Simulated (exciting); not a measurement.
# PdAu3 (Pm-3m) in exciting: reference runs

Aim: a first look at PdAu3 with PBEsol, on the cell as given.

Program: exciting sodium. These are calculated values, not measurements. Logs are shortened: lines on timing, memory, paths and dates and some standing lists are left out, and cuts for length are marked.

### 1 The structure

It takes space group Pm-3m (No. 221, cubic). The conventional cell has a = 4.071 Å, b = 4.071 Å, c = 4.071 Å, α = 90.00°, β = 90.00°, γ = 90.00°. Au (site symmetry 4/mmm) is surrounded by 8 Au at 2.88 Å and 4 Pd at 2.88 Å. Pd (site symmetry m-3m) has 12 Au at 2.88 Å as nearest neighbours.

The cell comes from a database or a generator and needn't be the stable form of this composition.

### 2 Single point, PBEsol

input.xml reads:

```xml
<input>
  <title>PdAu3</title>
  <structure speciespath="./" tshift="false">
    <crystal scale="1">
      <basevect>7.693231125832 0.000000000000 0.000000000000</basevect>
      <basevect>0.000000000000 7.693231125832 0.000000000000</basevect>
      <basevect>0.000000000000 0.000000000000 7.693231125832</basevect>
    </crystal>
    <species speciesfile="Au.xml" rmt="2.3">
      <atom coord="0.500000000000 0.500000000000 0.000000000000"/>
      <atom coord="0.500000000000 0.000000000000 0.500000000000"/>
      <atom coord="0.000000000000 0.500000000000 0.500000000000"/>
    </species>
    <species speciesfile="Pd.xml" rmt="2.3">
      <atom coord="0.000000000000 0.000000000000 0.000000000000"/>
    </species>
  </structure>
  <groundstate do="fromscratch" ngridk="7 7 7" rgkmax="9" gmaxvr="14" lmaxapw="10" lmaxmat="10" lmaxvr="8" xctype="GGA_PBE_SOL" stype="Fermi Dirac" swidth="0.00183747" nempty="30" ValenceRelativity="iora*" epsengy="1e-05" epspot="1e-05" maxscl="60" tforce="true" outputlevel="normal"/>
</input>
```

Potentials or basis: all-electron LAPW+lo, shipped species files, valence relativity iora*.

Launch:

```sh
$ OMP_NUM_THREADS=1 exciting_smp
```

INFO.OUT:

```text
================================================================================
EXCITING SODIUM started
[... 10 lines left out ...]

 Lattice vectors (cartesian) :
      7.6932311258      0.0000000000      0.0000000000
      0.0000000000      7.6932311258      0.0000000000
      0.0000000000      0.0000000000      7.6932311258

 Reciprocal lattice vectors (cartesian) :
      0.8167160461      0.0000000000      0.0000000000
      0.0000000000      0.8167160461      0.0000000000
      0.0000000000      0.0000000000      0.8167160461

 Unit cell volume                           :     455.3300784295
 Brillouin zone volume                      :       0.5447701024

 Species :    1 (Au)
     parameters loaded from                 :    Au.xml
     name                                   :    gold
     nuclear charge                         :     -79.00000000
     electronic charge                      :      79.00000000
     atomic mass                            :  359048.05590000
     muffin-tin radius                      :       2.30000000
     # of radial points in muffin-tin       :     450

     atomic positions (lattice) :
       1 :   0.50000000  0.50000000  0.00000000
       2 :   0.50000000  0.00000000  0.50000000
       3 :   0.00000000  0.50000000  0.50000000

 Species :    2 (Pd)
     parameters loaded from                 :    Pd.xml
     name                                   :    palladium
     nuclear charge                         :     -46.00000000
     electronic charge                      :      46.00000000
     atomic mass                            :  193991.79260000
     muffin-tin radius                      :       2.30000000
     # of radial points in muffin-tin       :     350

     atomic positions (lattice) :
       1 :   0.00000000  0.00000000  0.00000000

 Total number of atoms per unit cell        :       4

 Spin treatment                             :    spin-unpolarised

 Number of Bravais lattice symmetries       :      48
 Number of crystal symmetries               :      48

 k-point grid                               :       7    7    7
 Total number of k-points                   :      20
 k-point set is reduced with crystal symmetries

 R^MT_min * |G+k|_max (rgkmax)              :       9.00000000
 Species with R^MT_min                      :       1 (Au)
 Maximum |G+k| for APW functions            :       3.91304348
 Maximum |G| for potential and density      :      14.00000000

 G-vector grid sizes                        :      36    36    36
 Total number of G-vectors                  :   21079

 Maximum angular momentum used for
     APW functions                          :      10
     computing H and O matrix elements      :      10
     potential and density                  :       8
     inner part of muffin-tin               :       2

 Total nuclear charge                       :    -283.00000000
 Total electronic charge                    :     283.00000000
 Total core charge                          :     172.00000000
 Total valence charge                       :     111.00000000

 Number of empty states                     :      30
 Total number of valence states             :      86

 Maximum Hamiltonian size                   :     565
 Maximum number of plane-waves              :     474
 Total number of local-orbitals             :      91

 Exchange-correlation type                  :      22
     PBEsol, Phys. Rev. Lett. 100, 136406 (2008)
     Generalised gradient approximation (GGA)

[... 20 lines left out ...]
+ SCF iteration number :    1                                                  +
++++++++++++++++++++++++++++++++++++++++++++++++++++++++++++++++++++++++++++++++
 Total energy                               :    -62108.19824315
 _______________________________________________________________
 Fermi energy                               :         0.42491012
 Kinetic energy                             :     70944.32641665
 Coulomb energy                             :   -131831.70929179
 Exchange energy                            :     -1201.69933428
 Correlation energy                         :       -19.11603372

 DOS at Fermi energy (states/Ha/cell)       :        98.21282489

 Electron charges :
     core                                   :       172.00000000
     core leakage                           :         0.00456718
     valence                                :       111.00000000
     interstitial                           :         9.52209824
     charge in muffin-tin spheres :
                  atom     1    Au          :        76.78097434
                  atom     2    Au          :        76.78097434
                  atom     3    Au          :        76.78097434
                  atom     4    Pd          :        43.13497873
     total charge in muffin-tins            :       273.47790176
     total charge                           :       283.00000000
[... 262 lines left out ...]
 Electron charges :
     core                                   :       172.00000000
     core leakage                           :         0.00429803
     valence                                :       111.00000000
     interstitial                           :         8.48714003
     charge in muffin-tin spheres :
                  atom     1    Au          :        76.75415430
                  atom     2    Au          :        76.75415430
                  atom     3    Au          :        76.75415430
                  atom     4    Pd          :        44.25039708
     total charge in muffin-tins            :       274.51285997
     total charge                           :       283.00000000

 RMS change in effective potential (target) :  0.163318E-02  ( 0.100000E-04)
 Absolute change in total energy   (target) :   1.39684      ( 0.100000E-04)
 Charge distance                   (target) :  0.139434E-03  ( 0.100000E-04)
 Abs. change in max-nonIBS-force   (target) :   0.00000      ( 0.500000E-04)

++++++++++++++++++++++++++++++++++++++++++++++++++++++++++++++++++++++++++++++++
[... 9 further cycles ...]
+ SCF iteration number :   20                                                  +
++++++++++++++++++++++++++++++++++++++++++++++++++++++++++++++++++++++++++++++++
 Total energy                               :    -62172.62544962
 _______________________________________________________________
 Fermi energy                               :         0.36195306
 Kinetic energy                             :     70905.42916091
 Coulomb energy                             :   -131855.68127887
 Exchange energy                            :     -1203.25021144
 Correlation energy                         :       -19.12312023

 DOS at Fermi energy (states/Ha/cell)       :        21.69844812

 Electron charges :
     core                                   :       172.00000000
     core leakage                           :         0.00429892
     valence                                :       111.00000000
     interstitial                           :         8.48739025
     charge in muffin-tin spheres :
                  atom     1    Au          :        76.75413153
                  atom     2    Au          :        76.75413153
                  atom     3    Au          :        76.75413153
                  atom     4    Pd          :        44.25021516
     total charge in muffin-tins            :       274.51260975
     total charge                           :       283.00000000
[... 267 lines left out ...]
 Electron charges :
     core                                   :       172.00000000
     core leakage                           :         0.00429895
     valence                                :       111.00000000
     interstitial                           :         8.48744980
     charge in muffin-tin spheres :
                  atom     1    Au          :        76.75408038
                  atom     2    Au          :        76.75408038
                  atom     3    Au          :        76.75408038
                  atom     4    Pd          :        44.25030905
     total charge in muffin-tins            :       274.51255020
     total charge                           :       283.00000000

 RMS change in effective potential (target) :  0.383011E-09  ( 0.100000E-04)
 Absolute change in total energy   (target) :  0.223321E-06  ( 0.100000E-04)
 Charge distance                   (target) :  0.395944E-10  ( 0.100000E-04)
 Abs. change in max-nonIBS-force   (target) :   0.00000      ( 0.500000E-04)

++++++++++++++++++++++++++++++++++++++++++++++++++++++++++++++++++++++++++++++++
| Convergency criteria checked for the last 2 iterations                       +
| Convergence targets achieved. Performing final SCF iteration                 +
++++++++++++++++++++++++++++++++++++++++++++++++++++++++++++++++++++++++++++++++
 Total energy                               :    -62172.59453477
 _______________________________________________________________
 Fermi energy                               :         0.36195307
 Kinetic energy                             :     70905.43949472
 Coulomb energy                             :   -131855.66150500
 Exchange energy                            :     -1203.24941022
 Correlation energy                         :       -19.12311427

 DOS at Fermi energy (states/Ha/cell)       :        21.69824112

 Electron charges :
     core                                   :       172.00000000
     core leakage                           :         0.00429895
     valence                                :       111.00000000
     interstitial                           :         8.48744980
     charge in muffin-tin spheres :
                  atom     1    Au          :        76.75408038
                  atom     2    Au          :        76.75408038
                  atom     3    Au          :        76.75408038
                  atom     4    Pd          :        44.25030905
     total charge in muffin-tins            :       274.51255020
     total charge                           :       283.00000000

++++++++++++++++++++++++++++++++++++++++++++++++++++++++++++++++++++++++++++++++
+ Self-consistent loop stopped                                                 +
++++++++++++++++++++++++++++++++++++++++++++++++++++++++++++++++++++++++++++++++
 STATE.OUT is written

--------------------------------------------------------------------------------
- Writing atomic positions and forces                                          -
--------------------------------------------------------------------------------

 Atomic positions (lattice) :
 atom     1  Au  :     0.50000000    0.50000000    0.00000000
 atom     2  Au  :     0.50000000    0.00000000    0.50000000
 atom     3  Au  :     0.00000000    0.50000000    0.50000000
 atom     4  Pd  :     0.00000000    0.00000000    0.00000000

 Total atomic forces including IBS (cartesian) :
 atom     1  Au  :     0.00000000   -0.00000000    0.00000000
 atom     2  Au  :    -0.00000000    0.00000000    0.00000000
 atom     3  Au  :    -0.00000000   -0.00000000    0.00000000
 atom     4  Pd  :     0.00000000    0.00000000    0.00000000

 Atomic force components including IBS (cartesian) :
 atom     1  Au  :     0.00000000    0.00000000    0.00000000   HF force
                 :    -0.00000000    0.00000000    0.00000000   core correction
                 :     0.00000000   -0.00000000    0.00000000   IBS correction
 atom     2  Au  :    -0.00000000    0.00000000    0.00000000   HF force
                 :     0.00000000    0.00000000    0.00000000   core correction
                 :    -0.00000000   -0.00000000    0.00000000   IBS correction
 atom     3  Au  :    -0.00000000    0.00000000    0.00000000   HF force
                 :     0.00000000    0.00000000    0.00000000   core correction
                 :    -0.00000000   -0.00000000    0.00000000   IBS correction
 atom     4  Pd  :    -0.00000000    0.00000000    0.00000000   HF force
                 :    -0.00000000    0.00000000    0.00000000   core correction
                 :    -0.00000000    0.00000000    0.00000000   IBS correction

********************************************************************************
[... 7 lines left out ...]
| EXCITING SODIUM stopped                                                      =
================================================================================
```

Wall time 7.1 min (1 thread of Arm Neoverse V1, shared host); peak memory 0.2 GiB.

What came out:

| Property | Result |
| --- | --- |
| Free energy | -1691802.4909 eV |
| Band gap on the k mesh | none (metal or under the smearing width) |
| All electrons inside the program's atomic spheres | Au 76.75; Pd 44.25 (radii Au 2.3, Pd 2.3 bohr) |

Caveat: the log's total energy holds no entropy term; the free energy is that total less TS from the occupations; the basis of Au and Ba changes in steps between geometries, so energy differences can be off by several meV. The run has no spin-orbit coupling, so splittings on Au are missing.
